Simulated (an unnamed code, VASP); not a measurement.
## Two plane-wave programs on HfH2

```xyz
3
Lattice="-1.7390 1.7390 2.1805 1.7390 -1.7390 2.1805 1.7390 1.7390 -2.1805" Properties=species:S:1:pos:R:3 pbc="T T T"
Hf    0.0000    0.0000    0.0000
H     1.7390    0.0000    1.0902
H     0.0000    1.7390    1.0902
```

Alike in both runs: task single point; functional PBE; k mesh 11 × 11 × 11; occupations fermi-dirac, width 0.05 eV; no spin polarisation.

```csv
,VASP,unnamed code
version,VASP 6.6.1,unnamed code
potentials or method,"VASP PAW PBE potentials, release 64 (Hf_pv, H)",unnamed-code PAW
plane-wave cutoff (eV),520,420
valence electrons in the cell,12,28
```

VASP gave:

* gap on the k mesh at the Fermi level (eV): none
* pressure (GPa): -1.3
* largest component of the traceless stress (GPa): 0.29

Task: What did the unnamed code give for the same quantities?

Result: gap on the k mesh at the Fermi level (eV): none; pressure (GPa): -0.5; largest component of the traceless stress (GPa): 0.34.

A gap of «none» marks a metal or a gap that the smearing closes. The two sets of potentials don't hold the same shells in valence.

The runs have no spin-orbit coupling, so splittings on Hf are missing.

Cost of the runs:

|  | VASP | unnamed code |
| --- | --- | --- |
| wall time | not given | 1.6 s |
| run on | 1 core | 2 threads |
| processor | AMD EPYC 7R43 (Zen 3) | Arm Neoverse V1 |
| launch command | `mpirun -np 1 vasp_std > vasp.out` | `dft run input.yaml --threads 2 --pin off --max-ram 5120MiB --backend cpu --events-out ev --progress --plain --runs-dir out` |

Each time is that of a single run on a shared host, so it is rough. A time includes anything else that the run computed. The unnamed code was a development build. These times show the scale of the cost.
